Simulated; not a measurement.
**ScCu: competing structures**

Computed with DFT PBE, scalar-relativistic, plane waves, PAW. All cells share a 420 eV cutoff and Γ-centred k meshes spaced at most 0.3 Å⁻¹ (0.19 for metals, 2π included).

Temperature and zero-point effects are left out. Only the structures computed here compete, so a lower one can exist. The k mesh leaves about 4 meV/atom of noise in metals. No run is spin-polarised.

```
#            started from         space group  atoms  V (Å³/atom)  ΔE (meV/atom)  gap on mesh (eV)
1           database cell     Pm-3m (No. 221)      2         17.3              0              0.00
2               CoSn type    P6/mmm (No. 191)      6         22.5            656              0.00
3  wurtzite type, changed  P6_3/mmc (No. 194)      4         23.4            662              0.00
```

The lowest structure: Space group Pm-3m (No. 221), cubic, a = 3.259 Å. Sc has 8 Cu at 2.82 Å and 6 Sc at 3.26 Å; Cu has 8 Sc at 2.82 Å and 6 Cu at 3.26 Å. Its energy against the elements is -0.29 eV/atom. The zero of energy is the lowest elemental structures computed at the same level; no fitted shifts are applied.

```cif
data_structure
_symmetry_space_group_name_H-M 'Pm-3m'
_symmetry_Int_Tables_number 221
_cell_length_a 3.2587
_cell_length_b 3.2587
_cell_length_c 3.2587
_cell_angle_alpha 90.000
_cell_angle_beta 90.000
_cell_angle_gamma 90.000
_cell_volume 34.60
loop_
_atom_site_label
_atom_site_type_symbol
_atom_site_symmetry_multiplicity
_atom_site_Wyckoff_symbol
_atom_site_fract_x
_atom_site_fract_y
_atom_site_fract_z
_atom_site_occupancy
Sc1 Sc 1 b 0.50000 0.50000 0.50000 1
Cu1 Cu 1 a 0.00000 0.00000 0.00000 1
```

The second: Space group P6/mmm (No. 191), hexagonal, a = 6.194 Å, c = 4.058 Å. Sc is coordinated by 4 Cu at 2.70 Å, 2 Cu at 3.10 Å and 4 Sc at 3.10 Å; Cu on Wyckoff site a (1 atom of the primitive cell) is coordinated by 6 Sc at 3.10 Å; around Cu on Wyckoff site d (2 atoms of the primitive cell) lie 6 Sc at 2.70 Å.

Time and hardware: 10 of the runs behind this took 4.1 to 71 s of wall time each (median 24 s), on 1 to 4 threads of various AMD EPYC, Arm Neoverse and Intel Xeon processors (where recorded). Launch command of the longest: `dft run input.yaml --threads 1 --pin off --max-ram 2560MiB --backend cpu --events-out ev --progress --plain --runs-dir out`. Some hosts were shared, and the program was a development build.
